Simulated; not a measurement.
Relaxed sheet of Sc₂C, cell area A = 9.341 Å²:

```yaml
crystal:
  lattice:
    - [3.28420, 0.00000, 0.00000]
    - [-1.64210, 2.84420, 0.00000]
    - [0.00000, 0.00000, 30.92324]
  periodic: [true, true, false]
  atoms:
    - { symbol: Sc, position: [0.33333, 0.66667, 0.46058] }
    - { symbol: C, position: [0.00000, 0.00000, 0.50000] }
    - { symbol: Sc, position: [0.66667, 0.33333, 0.53942] }
```

These are results of DFT PBE+D3(BJ), scalar-relativistic, plane waves, PAW, not measurements. Cutoff 420 eV; k points 15×15×1 on the computed 3-atom cell (Γ-centred); Gaussian smearing, width 0.10 eV; no spin polarisation. No periodic images along c.

Under strain along x with y held, atoms relaxed, stress positive in compression; ΔE is the free energy at this smearing, of which the stress is the derivative:

| strain (%) | σxx (N/m) | σyy (N/m) | ΔE (meV/cell) | thickness (Å) |
| --- | --- | --- | --- | --- |
| -2 | 2.076 | 0.338 | 11.80 | 2.460 |
| +2 | -1.795 | -0.278 | 10.78 | 2.413 |

Q: Which in-plane elastic constants follow from the stresses?

A: Central differences over Δε = 0.04 give C11 = 96.8 N/m from the stress along the strain and C12 = 15.4 N/m from the stress across it. The sheet is hexagonal, so C22 = C11: Poisson's ratio is C12/C11 = 0.16, Young's modulus (C11² − C12²)/C11 = 94 N/m and the shear modulus (C11 − C12)/2 = 40.7 N/m.

Q: Do the energies agree?

A: The second difference [ΔE(−ε) + ΔE(+ε)]/(A·ε²) = (11.80 + 10.78) meV/(9.341 Å² × 0.0004) × 16.02 N/m per eV/Å² = 96.8 N/m should equal C11 = 96.8 N/m; they differ by 0.0 %, so the two routes agree. The stress in compression and in tension differ in size because of the third-order constants.

Q: The unstrained thickness between the outer atoms is 2.438 Å. How does it respond?

A: d ln t/dε = (2.413 − 2.460)/(2.438 × 0.04) = -0.48: the sheet thins as it is stretched, as its bonds turn towards the plane.

Wall-clock times with 3 atoms in the input, where recorded: PBE+D3(BJ) cell relaxation (2 runs), 57 to 65 s each; PBE+D3(BJ) relaxation (3 runs), 78 s to 1.7 min each. They ran on one thread (processor not recorded). Launch command: `dft run input.yaml --threads 1 --pin off --max-ram 3072MiB --backend cpu --events-out ev --progress --plain --runs-dir out`. Each time covers all that its run computed. The program was a development build.
